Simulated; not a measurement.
# What moves the pressure of Fe?

```xyz
1
Lattice="0.0000 1.8278 1.8278 1.8278 0.0000 1.8278 1.8278 1.8278 0.0000" Properties=species:S:1:pos:R:3 pbc="T T T"
Fe    0.0000    0.0000    0.0000
```

Structure from Materials Project entry mp-150 (possibly hypothetical), not relaxed further.

Other magnetic orders may lie lower; this is the state that the run reached.

These are results of DFT, PBE, all-electron LAPW, scalar-relativistic, not measurements.

Settings: a Γ-centred 17×17×17 k mesh, Fermi–Dirac smearing of 0.03 eV, basis error target 0.25 meV/atom, spin-polarised from start moments Fe 3 μB.

In this reference run the pressure is -1.9 GPa (positive in compression). Each change below is made alone, on the same k mesh, with fractional coordinates held unless an atom is moved; x, y and z are the Cartesian axes.

Order the changes by the shift of the pressure, most negative first.
A. functional lda
B. functional pbesol
C. functional r2scan
D. equal xy, yz and zx engineering shear strains of -2 %
E. volume scaled by 0.97
F. no relativity

A (-17.9 GPa), B (-8.6 GPa), D (-0.8 GPa), C (+1.7 GPa), F (+2.5 GPa), E (+3.6 GPa).

Run times: 7 timed runs behind this needed 35 s to 3.8 min of wall time each (median 49 s), on one thread of Arm Neoverse V1 (where recorded). Launch command of the longest: `dft run input.yaml --threads 1 --pin off --max-ram 3072MiB --backend cpu --events-out ev --progress --plain --runs-dir out`. Some hosts were shared with other jobs. The program was a development build.
